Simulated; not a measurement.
Li2FeS2:

```
CELL_PARAMETERS angstrom
3.80559 0.00000 0.00000
-1.90279 3.29573 0.00000
0.00000 0.00000 6.08492
ATOMIC_POSITIONS crystal
Fe 0.00000 0.00000 0.00000
S 0.66667 0.33333 0.22407
S 0.33333 0.66667 0.77593
Li 0.66667 0.33333 0.64084
Li 0.33333 0.66667 0.35916
```

The cell comes from a database or a generator and needn't be the stable form of this composition.

- Program: an electronic-structure code
- Task: single point
- Functional: PBE
- Potentials or basis: built-in PAW
- Cutoff: 420 eV (not typed: the program's choice for these potentials)
- k mesh: 8 × 8 × 5
- Occupations: fermi-dirac, width 0.05 eV
- Spin: collinear spin, ferromagnetic start
- Starting moments: [3.0, 0.0, 0.0, 0.0, 0.0] μB

On this cell: pressure -0.1 GPa; largest force 0.031 eV/Å; net moment 4.00 μB per cell; site moments Fe +3.43; S +0.14; Li +0.02 μB; band gap on the k mesh none (metal or under the smearing width).

The same run follows on a disturbed copy (atoms moved at random, drawn with an rms of 0.05 Å):

```
CELL_PARAMETERS angstrom
3.80559 0.00000 0.00000
-1.90279 3.29573 0.00000
0.00000 0.00000 6.08492
ATOMIC_POSITIONS crystal
Fe 0.99829 0.00085 0.99495
S 0.66291 0.32781 0.21885
S 0.33315 0.67527 0.77742
Li 0.65331 0.31857 0.65147
Li 0.35432 0.66349 0.35498
```

Problem. What does the disturbed cell give?

Solution. The energy (extrapolated to zero smearing) moves by +8.5 meV/atom; pressure 0.5 GPa; largest force 0.375 eV/Å; net moment 4.00 μB per cell; site moments Fe +3.41; S +0.14; Li +0.02 μB; band gap on the k mesh none (metal or under the smearing width).

Forces on the atoms (eV/Å):
```
Fe   0.010 -0.005  0.160
S    0.228  0.018  0.154
S    0.030 -0.328 -0.179
Li   0.052  0.297 -0.223
Li  -0.320  0.017  0.088
```

Stress tensor (GPa, compression positive):
```
-0.31 -0.64 -0.31
-0.64  1.12 -0.28
-0.31 -0.28  0.59
```

Caveats: a cell with one magnetic atom can't hold antiferromagnetic order, which such compounds often take.

Run times: of two timed runs behind this (PBE single point; inputs of 5 atoms), the shorter took 8.8 s of wall time and the longer 55 s, on 2 threads of Arm Neoverse V1. Launch command: `dft run input.yaml --threads 2 --pin off --max-ram 5120MiB --backend cpu --events-out ev --progress --plain --runs-dir out`. The hosts were shared, and the program was a development build.
